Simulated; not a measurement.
Straining CaMg

Theory: DFT PBE, scalar-relativistic, plane waves, PAW. (420 eV cutoff, 10×10×10 k-mesh, Gaussian smearing of 0.10 eV, no spin polarisation)

The relaxed crystal:

```yaml
crystal:
  lattice:
    - [3.96614, 0.00000, 0.00000]
    - [0.00000, 3.96614, 0.00000]
    - [0.00000, 0.00000, 3.96614]
  atoms:
    - { symbol: Ca, position: [0.00000, 0.00000, 0.00000] }
    - { symbol: Mg, position: [0.50000, 0.50000, 0.50000] }
```

Deformation: biaxial strain in the a-b plane, with the length and tilt of c and the atoms relaxed, all within the symmetry that the strain leaves. Energies are extrapolated to zero smearing.

| strain (%) | ΔE (meV/atom) | a (Å) | b (Å) | c (Å) |
| --- | --- | --- | --- | --- |
| -3.0 | 5.1 | 3.847 | 3.847 | 4.122 |
| -2.0 | 2.0 | 3.887 | 3.887 | 4.064 |
| -1.0 | 0.4 | 3.926 | 3.926 | 4.017 |
| +0.0 | 0.0 | 3.966 | 3.966 | 3.966 |
| +1.0 | 0.4 | 4.006 | 4.006 | 3.918 |
| +2.0 | 2.1 | 4.045 | 4.045 | 3.880 |
| +3.0 | 5.3 | 4.085 | 4.085 | 3.849 |

Problem. Does one stiffness describe the whole range?

Solution. No: the innermost pair of points gives (1/V) d²E/dε² = 42 GPa and a cubic fit over all points 60 GPa, so terms beyond the third order count over this range. The innermost energies differ by about a meV/atom, within the error of mesh and smearing, so the first value is uncertain.

Problem. How does the free axis c answer a small strain?

Solution. Between the innermost points its strain is -1.25 times the applied one.

Wall time of the runs with 2 atoms in the input, where recorded: PBE single point, 2.2 s; PBE cell relaxation (6 runs), 41 to 50 s each. They ran on one thread (processor not recorded). Launch command of the longest: `dft run input.yaml --threads 1 --pin off --max-ram 1331MiB --backend cpu --events-out ev --progress --plain --runs-dir out`. The times give a sense of scale, and aren't a controlled comparison. The program was a development build.
